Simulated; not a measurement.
# SrGaGeH: stress in a strained cell

Aim: deform SrGaGeH (equal xx and yy strain of +2 %) and compute stress, forces and field gradients with LAPW, PAW and all-electron datasets made for the crystal.

Computed with an electronic-structure code (DFT PBEsol, scalar-relativistic, unless a step's input says otherwise).

### Step 1. The starting structure

It takes space group P3m1 (No. 156, trigonal). Conventional cell: a = 4.222 Å, b = 4.222 Å, c = 4.969 Å, α = 90.00°, β = 90.00°, γ = 120.00°. Sr (site symmetry 3m) is surrounded by 3 H at 2.48 Å. Ga (site symmetry 3m) has 1 H at 1.72 Å in its first shell of neighbours. Ge (site symmetry 3m) has 3 Ga at 2.51 Å in its first shell of neighbours. H (site symmetry 3m) has 1 Ga at 1.72 Å and 3 Sr at 2.48 Å in its first shell of neighbours.

As a file:

```cif
data_structure
_symmetry_space_group_name_H-M 'P 1'
_symmetry_Int_Tables_number 1
_cell_length_a 4.2221
_cell_length_b 4.2221
_cell_length_c 4.9691
_cell_angle_alpha 90.000
_cell_angle_beta 90.000
_cell_angle_gamma 120.000
_cell_volume 76.71
loop_
_atom_site_label
_atom_site_type_symbol
_atom_site_fract_x
_atom_site_fract_y
_atom_site_fract_z
_atom_site_occupancy
Sr1 Sr 0.00000 0.00000 0.00000 1
Ga1 Ga 0.66667 0.33333 0.55850 1
Ge1 Ge 0.33333 0.66667 0.44020 1
H1 H 0.66667 0.33333 0.90560 1
```

Atoms are numbered in the order of the input: Sr1, Ga2, Ge3, H4.

### Step 2. The deformed structure

Space group P3m1 before, P3m1 after.

### Step 3. All-electron LAPW

Contents of input.yaml:

```yaml
crystal:
  lattice:
    - [4.3065438297, 0.0, 0.0]
    - [-2.1532719148, 3.729576359, 0.0]
    - [0.0, 0.0, 4.9691]
  atoms:
    - { symbol: Sr, position: [0.0, 0.0, 0.0] }
    - { symbol: Ga, position: [0.6666666667, 0.3333333333, 0.5585] }
    - { symbol: Ge, position: [0.3333333333, 0.6666666667, 0.4402] }
    - { symbol: H, position: [0.6666666667, 0.3333333333, 0.9056] }
kpoints:
  mp_grid: { grid: [8, 8, 6] }
  band_path:
    path:
      - [0.0, 0.0, 0.0]
      - [0.5, 0.0, 0.0]
      - [0.3333333333, 0.3333333333, 0.0]
      - [0.0, 0.0, 0.0]
      - [0.0, 0.0, 0.5]
      - [0.5, 0.0, 0.5]
      - [0.3333333333, 0.3333333333, 0.5]
      - [0.0, 0.0, 0.5]
      - [0.5, 0.0, 0.5]
    npoints: 5
scf:
  occupations: { method: fermi_dirac, width: 0.03 }
hamiltonian:
  xc: pbesol
  pseudopotentials: { kind: all_electron, lapw: { basis_error: 0.001 } }
output:
  forces: true
  stress: true
  eigenvalues: true
```

On the command line:

```bash
> dft run input.yaml --threads 1 --pin off --max-ram 4096MiB --backend cpu --events-out ev --progress --plain --runs-dir out
```

The program printed (excerpt; [...] marks lines left out):

```text
[...]
Pseudopotentials: kind: all_electron
Pseudopotential: Sr, LAPW, valence charge 28, Koelling and Harmon's equation, gaussian nucleus
Pseudopotential: Ga, LAPW, valence charge 21, Koelling and Harmon's equation, gaussian nucleus
Pseudopotential: Ge, LAPW, valence charge 22, Koelling and Harmon's equation, gaussian nucleus
Pseudopotential: H, LAPW, valence charge 1, Koelling and Harmon's equation, gaussian nucleus
Functional definition: PBEsol
[...]
Crystal: 4 atoms, lattice volume = 79.812 Å³
Basis set: ecut = 368.4571611252321 eV, 1299 PW (Γ), exchange–correlation at level 2
Bands: 44, of which v1, the nominal top of the filled ones, is band 36 counted from 1 (35 counted from 0)
Symmetry: 6 space group operations
Space group: P3m1 (ITA 156), of the structure as read, at distance tolerance 4.3e-5 Å
k-points: 50 of 384 (time reversal used)
[...]
SCF iter   1: F=—  HF=-196420.140864 eV  |F-HF|=—  |Δ(HF+E_count)|=         —  Δρ=3.38e-2  dr2=1.10e0  ethr=1.53e-3  ⟨swp⟩=2.0  Hψ=13747  notcnv=0
[...]
the basis was enlarged: its passes take 160.9 KiB over the memory plan, 1 of 1 planned eigensolver slots
[...]
SCF iter  10: F=-196419.685860 eV  HF=-196419.685860 eV  |F-HF|=1.51e-9  |Δ(HF+E_count)|=   5.13e-8  Δρ=2.07e-6  dr2=4.59e-9  ethr=6.42e-11  ⟨swp⟩=3.0  Hψ=6271  notcnv=0
[...]
NSCF: frozen V_eff on 41 k-points
SCF converged after 10 iterations
Free energy (F): -196419.685860 eV
[...]
E sigma→0 (E₀):  -196419.685822 eV
Entropy (-TS):   -0.000078 eV (-0.019 meV/atom)
Fermi energy:    9.723819 eV
[...]
--- Forces (eV/Å), atoms counted from 1 ---
  atom   1  Sr    -0.00000000     0.00000000     0.03472421
  atom   2  Ga    -0.00000000     0.00000000    -0.11657081
  atom   3  Ge    -0.00000000     0.00000000    -0.06089166
  atom   4  H      0.00000000    -0.00000000     0.14272310
[...]
--- Stress (GPa, compression-positive) ---
       -4.131536      -0.000000      -0.000000
        0.000000      -4.131536      -0.000000
       -0.000000      -0.000000      -1.829278
  P = ⅓ Tr σ = -3.3641 GPa (-33.641 kbar)
--- Band table (eV; the first three rows and the last of 50) ---
[...]
```

It took 2.2 min on 1 thread of Arm Neoverse V2, shared host; peak memory 0.6 GiB.

Read from it: pressure -3.36 GPa; gap 0.16 eV, direct at A; largest force 0.143 eV/Å.

### Step 4. Frozen-core PAW

Contents of input.yaml:

```yaml
crystal:
  lattice:
    - [4.3065438297, 0.0, 0.0]
    - [-2.1532719148, 3.729576359, 0.0]
    - [0.0, 0.0, 4.9691]
  atoms:
    - { symbol: Sr, position: [0.0, 0.0, 0.0] }
    - { symbol: Ga, position: [0.6666666667, 0.3333333333, 0.5585] }
    - { symbol: Ge, position: [0.3333333333, 0.6666666667, 0.4402] }
    - { symbol: H, position: [0.6666666667, 0.3333333333, 0.9056] }
kpoints:
  mp_grid: { grid: [8, 8, 6] }
scf:
  occupations: { method: fermi_dirac, width: 0.03 }
hamiltonian:
  xc: pbesol
  pseudopotentials: { kind: paw }
output:
  forces: true
  stress: true
  eigenvalues: true
  efg: { contact_densities: true }
```

On the command line:

```bash
> dft run input.yaml --threads 1 --pin off --max-ram 4096MiB --backend cpu --events-out ev --progress --plain --runs-dir out
```

The program printed (excerpt; [...] marks lines left out):

```text
Sr: output.efg is read without spin–orbit coupling, which moves field gradients at and beside such atoms by some per cent and up to a factor of two; PAW files take it under magnetization.noncollinear and magnetization.spin_orbit
[...]
Pseudopotentials: kind: paw
Pseudopotential: Sr, paw, valence charge 10, recommended cutoff 420 eV (normal)
Pseudopotential: Ga, paw, valence charge 13, recommended cutoff 420 eV (normal)
Pseudopotential: Ge, paw, valence charge 14, recommended cutoff 420 eV (normal)
Pseudopotential: H, paw, valence charge 1, recommended cutoff 420 eV (normal)
[... 1 set-up line as earlier in the session ...]
[...]
Crystal: 4 atoms, lattice volume = 79.812 Å³
Basis set: ecut = 420 eV, 1511 PW (Γ), exchange–correlation on 60×60×72 points (8 copies of the dense FFT grid, shifted against one another)
[...]
--- Stress (GPa, compression-positive) ---
       -4.138136       0.000000      -0.000000
        0.000000      -4.138136      -0.000000
       -0.000000      -0.000000      -1.826028
  P = ⅓ Tr σ = -3.3674 GPa (-33.674 kbar)
--- PAW observables at the nuclei: V_zz in 10²¹ V/m², potentials from the cell's mean, atoms counted from 1 ---
  atom   1  Sr V_zz =    +2.972999   η = 0.0000   by run symmetry: allowed
            electrostatic potential = -5508.471274 V   contact ρ = 400381.747870 e/Å³
  atom   2  Ga V_zz =    +2.207381   η = 0.0000   by run symmetry: allowed
            electrostatic potential = -4130.920273 V   contact ρ = 187051.339203 e/Å³
  atom   3  Ge V_zz =    -7.806124   η = 0.0000   by run symmetry: allowed
            electrostatic potential = -4321.892737 V   contact ρ = 209849.597460 e/Å³
  atom   4  H  V_zz =    +0.411318   η = 0.0000   by run symmetry: allowed
            electrostatic potential = -43.080329 V   contact ρ = 2.693944 e/Å³
--- Band table (eV; the first three rows and the last of 50) ---
[... band rows left out ...]
[...]
```

Wall time 11 s (1 thread of Arm Neoverse V2, shared host); peak memory 0.45 GiB.

This run gives: pressure -3.37 GPa; gap on the k mesh 0.16 eV; largest force 0.145 eV/Å; Vzz Sr1 2.97 (η = 0.00), Ga2 2.21 (η = 0.00), Ge3 -7.81 (η = 0.00), H4 0.41 (η = 0.00) (10²¹ V/m²).

### Step 5. All-electron PAW on datasets made for the crystal

input.yaml, as its differences from that of step 4:

```diff
@@ -16,3 +16,3 @@
   xc: pbesol
-  pseudopotentials: { kind: paw }
+  pseudopotentials: { kind: all_electron, datasets: crystal }
 output:
```

On the command line:

```bash
> dft run input.yaml --threads 1 --pin off --max-ram 4096MiB --backend cpu --events-out ev --progress --plain --runs-dir out
```

The program printed (excerpt; [...] marks lines left out):

```text
[...]
Sr: output.efg is read without spin–orbit coupling, which moves field gradients at and beside such atoms by some per cent and up to a factor of two; PAW files take it under magnetization.noncollinear and magnetization.spin_orbit
[...]
[... 1 set-up line as earlier in the session ...]
Pseudopotential: Sr, paw, valence charge 10, recommended cutoff 360 eV (normal), Koelling and Harmon's equation, gaussian nucleus
Pseudopotential: Ga, paw, valence charge 13, recommended cutoff 360 eV (normal), Koelling and Harmon's equation, gaussian nucleus
Pseudopotential: Ge, paw, valence charge 14, recommended cutoff 360 eV (normal), Koelling and Harmon's equation, gaussian nucleus
Pseudopotential: H, paw, valence charge 1, recommended cutoff 360 eV (normal), Koelling and Harmon's equation, gaussian nucleus
[... 1 set-up line as earlier in the session ...]
[...]
Crystal: 4 atoms, lattice volume = 79.812 Å³
[...]
--- Stress (GPa, compression-positive) ---
       -4.132813       0.000000      -0.000000
        0.000000      -4.132813      -0.000000
       -0.000000      -0.000000      -1.829978
  P = ⅓ Tr σ = -3.3652 GPa (-33.652 kbar)
--- PAW observables at the nuclei: V_zz in 10²¹ V/m², potentials from the cell's mean, atoms counted from 1 ---
  atom   1  Sr V_zz =    +2.926578   η = 0.0000   by run symmetry: allowed
            electrostatic potential = -5506.604436 V   contact ρ = 400448.050750 e/Å³
  atom   2  Ga V_zz =    +2.216965   η = 0.0000   by run symmetry: allowed
            electrostatic potential = -4129.289801 V   contact ρ = 187119.340590 e/Å³
  atom   3  Ge V_zz =    -7.827812   η = 0.0000   by run symmetry: allowed
            electrostatic potential = -4320.252747 V   contact ρ = 209917.675009 e/Å³
  atom   4  H  V_zz =    +0.395581   η = 0.0000   by run symmetry: allowed
            electrostatic potential = -43.097069 V   contact ρ = 2.697789 e/Å³
--- Band table (eV; the first three rows and the last of 50) ---
[... band rows left out ...]
[...]
```

It took 34 s on 1 thread of Arm Neoverse V2, shared host; peak memory 0.91 GiB.

Read from it: pressure -3.37 GPa; gap on the k mesh 0.16 eV; largest force 0.143 eV/Å; Vzz Sr1 2.93 (η = 0.00), Ga2 2.22 (η = 0.00), Ge3 -7.83 (η = 0.00), H4 0.40 (η = 0.00) (10²¹ V/m²).

### Step 6. Stress and forces compared

Stress (GPa, compression positive):

```csv
method,xx,yy,zz,yz,xz,xy
LAPW,-4.13,-4.13,-1.83,0.00,0.00,0.00
PAW,-4.14,-4.14,-1.83,0.00,0.00,0.00
crystal datasets,-4.13,-4.13,-1.83,0.00,0.00,0.00
```

Forces (eV/Å):

```csv
atom,LAPW x,LAPW y,LAPW z,PAW x,PAW y,PAW z,crystal datasets x,crystal datasets y,crystal datasets z
Sr1,0.000,0.000,0.035,0.000,0.000,0.034,0.000,0.000,0.035
Ga2,0.000,0.000,-0.117,0.000,0.000,-0.119,0.000,0.000,-0.117
Ge3,0.000,0.000,-0.061,0.000,0.000,-0.060,0.000,0.000,-0.061
H4,0.000,0.000,0.143,0.000,0.000,0.145,0.000,0.000,0.143
```

| method | pressure (GPa) | gap on the k mesh (eV) | largest force (eV/Å) | Vzz Sr1 (10²¹ V/m²) | Vzz Ga2 (10²¹ V/m²) | Vzz Ge3 (10²¹ V/m²) | SCF cycles, by the record's count |
| --- | --- | --- | --- | --- | --- | --- | --- |
| LAPW | -3.36 | 0.16 | 0.143 | – | – | – | 10 |
| PAW | -3.37 | 0.16 | 0.145 | 2.97 | 2.21 | -7.81 | 7 |
| crystal datasets | -3.37 | 0.16 | 0.143 | 2.93 | 2.22 | -7.83 | 9 |

### Step 7. Outcome

```
                                 quantity                                              value
                                 pressure  LAPW -3.36, PAW -3.37, crystal datasets -3.37 GPa
largest shear or deviatoric stress (LAPW)                                           1.53 GPa
```

The largest part of the stress beyond the pressure is 1.53 GPa in size, in the zz component; the atoms are carried along and not relaxed. No run of the undeformed cell stands beside it, so pressure and stress hold what the given cell had before the change, as far as its symmetry allows. PAW: stress within 0.01 GPa of LAPW, forces within 3 meV/Å. Crystal datasets: stress within 0.01 GPa of LAPW, forces within 1 meV/Å.
